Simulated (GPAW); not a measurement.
Input of a GPAW 26.7.0 run:

The input run.py:

```python
from ase.dft.bandgap import bandgap
from ase.io import read, write
from ase.units import GPa
from gpaw import GPAW, PW, setup_paths

setup_paths.insert(0, '.')

atoms = read('SiC.cif')

calc = GPAW(mode=PW(800),
            xc='GGA_X_PW91+GGA_C_PW91',
            kpts={'size': (10, 10, 10), 'gamma': True},
            occupations={'name': 'fermi-dirac', 'width': 0.05},
            nbands=11,
            convergence={'density': 1e-05, 'energy': 1e-05},
            maxiter=150,
            txt='gpaw.txt')
atoms.calc = calc
energy = atoms.get_potential_energy()
forces = atoms.get_forces()
stress = atoms.get_stress()
calc.write('gs.gpw')
write('result.traj', atoms)
print(f'Energy: {energy:.6f} eV')
print('Forces (eV/A):')
print(forces.round(4))
print('Stress (GPa):', (stress / GPa).round(3))
print('Fermi level:', round(calc.get_fermi_level(), 4), 'eV')
print(f'Gap: {bandgap(calc)[0]:.4f} eV, direct: {bandgap(calc, direct=True)[0]:.4f} eV')

path = atoms.cell.bandpath('GXWKGLUWLK,UX', npoints=80, eps=1e-4)
bs_calc = calc.fixed_density(kpts=path, symmetry='off', nbands=19,
                             convergence={'bands': 'CBM+6.0', 'eigenstates': 1e-6}, txt='bands.txt')
bs = bs_calc.band_structure()
bs.write('bs.json')
print(f'Gap on the path: {bandgap(bs_calc)[0]:.4f} eV')
```

Contents of SiC.cif:

```cif
data_SiC
_cell_length_a 3.08157135
_cell_length_b 3.08157135
_cell_length_c 3.08157135
_cell_angle_alpha 60.00000000
_cell_angle_beta 60.00000000
_cell_angle_gamma 60.00000000
_space_group_name_H-M_alt 'P1'
_space_group_name_Hall 'P 1'
_space_group_IT_number 1
loop_
_space_group_symop_operation_xyz
'x,y,z'
loop_
_atom_site_label
_atom_site_type_symbol
_atom_site_symmetry_multiplicity
_atom_site_Wyckoff_symbol
_atom_site_fract_x
_atom_site_fract_y
_atom_site_fract_z
_atom_site_occupancy
Si1 Si 1 a 0.0000000000 0.0000000000 0.0000000000 1
C1 C 1 a 0.7500000000 0.7500000000 0.7500000000 1
```

Potentials or basis: PAW data sets generated in the run's folder for this functional, pw.

The run is started by

```bash
$ gpaw-setup -f GGA_X_PW91+GGA_C_PW91 C Si
$ OMP_NUM_THREADS=1 python run.py
```

Question: What does it give for the band gap on the k mesh?

Answer: 1.39 eV, indirect (least direct gap 4.57 eV).

Question: Predict the pressure.

Answer: 4.0 GPa.

Levels at the corners of the path, in eV from the valence-band top:
```tsv
point	band 2	band 3	band 4	band 5	band 6	band 7
Γ	0.00	0.00	0.00	6.28	7.31	7.31
X	-7.79	-3.18	-3.18	1.39	4.34	14.02
W	-7.02	-4.98	-4.67	5.23	9.46	9.46
K	-7.26	-5.53	-2.59	3.14	7.78	11.86
Γ	0.00	0.00	0.00	6.28	7.31	7.31
L	-8.52	-1.05	-1.05	5.44	7.24	7.24
U	-7.26	-5.53	-2.59	3.14	7.78	11.86
W	-7.02	-4.98	-4.67	5.23	9.46	9.46
L	-8.52	-1.05	-1.05	5.44	7.24	7.24
K	-7.26	-5.53	-2.59	3.14	7.78	11.86
U	-7.26	-5.53	-2.59	3.14	7.78	11.86
X	-7.79	-3.18	-3.18	1.39	4.34	14.02
```

**Measured values to compare with.**

From “Insight into the structural, elastic and electronic properties of a new orthorhombic 6O-SiC polytype”, 2020, pmc:7200658, for a bulk crystal of SiC: band gap 2.4 eV (indirect).

Against the measured gap of SiC, 2.4 eV (indirect; quoted in “Insight into the structural, elastic and electronic properties of a new orthorhombic 6O-SiC polytype”, 2020, pmc:7200658), the calculated 1.39 eV is off by -1.01 eV. The value is that of PW91, without temperature or zero-point motion. Semilocal functionals fall short of measured gaps as a rule.

Time and hardware: the PW91 band structure behind this (2 atoms in its input) took 29 s of wall time on one thread of Arm Neoverse V1. The host was shared with other jobs.
